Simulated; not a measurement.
Crystal: EuCd.

```
Eu Cd
1.0
     3.91685    0.00000    0.00000
     0.00000    3.91685    0.00000
     0.00000    0.00000    3.91685
Eu Cd
1 1
Direct
  0.50000 0.50000 0.50000
  0.00000 0.00000 0.00000
```

The cell comes from a database or a generator and needn't be the stable form of this composition.

| Item | Value |
| --- | --- |
| Program | unnamed code |
| Task | single point |
| Functional | PBE |
| Potentials or basis | built-in PAW |
| Cutoff | 420 eV (not typed: the program's choice for these potentials) |
| k mesh | 7 × 7 × 7 |
| Occupations | fermi-dirac, width 0.05 eV |
| Spin | collinear spin, ferromagnetic start |
| Starting moments | [7.0, 0.0] μB |

On this cell: pressure 0.6 GPa; largest force zero by symmetry; net moment 7.07 μB per cell; site moments Eu +6.83; Cd +0.03 μB; band gap on the k mesh none (metal or under the smearing width).

The same run follows on a disturbed copy (atoms moved at random, drawn with an rms of 0.05 Å):

```
CELL_PARAMETERS angstrom
3.91685 0.00000 0.00000
0.00000 3.91685 0.00000
0.00000 0.00000 3.91685
ATOMIC_POSITIONS crystal
Eu 0.50286 0.50442 0.49107
Cd 0.00312 0.99700 0.00591
```

Q: What does the disturbed cell give?

A: The energy (extrapolated to zero smearing) moves by +2.4 meV/atom; pressure 0.6 GPa; largest force 0.147 eV/Å; net moment 7.07 μB per cell; site moments Eu +6.82; Cd +0.03 μB; band gap on the k mesh none (metal or under the smearing width).

Forces in eV/Å, atoms in the order of the input:
```
Eu   0.002 -0.066  0.132
Cd  -0.002  0.066 -0.132
```

Caveats: spin-orbit coupling is left out, which moves the levels of the heavy elements; without U or exact exchange the f levels are misplaced, which can close gaps and shift moments and volumes.

Of two timed runs behind this (PBE single point; inputs of 2 atoms), the shorter took 4.1 s of wall time and the longer 37 s, on 2 threads of Intel Xeon Platinum 8488C (Sapphire Rapids). Launch command: `dft run input.yaml --threads 2 --pin off --max-ram 5120MiB --backend cpu --events-out ev --progress --plain --runs-dir out`. The hosts were shared, and the program was a development build.
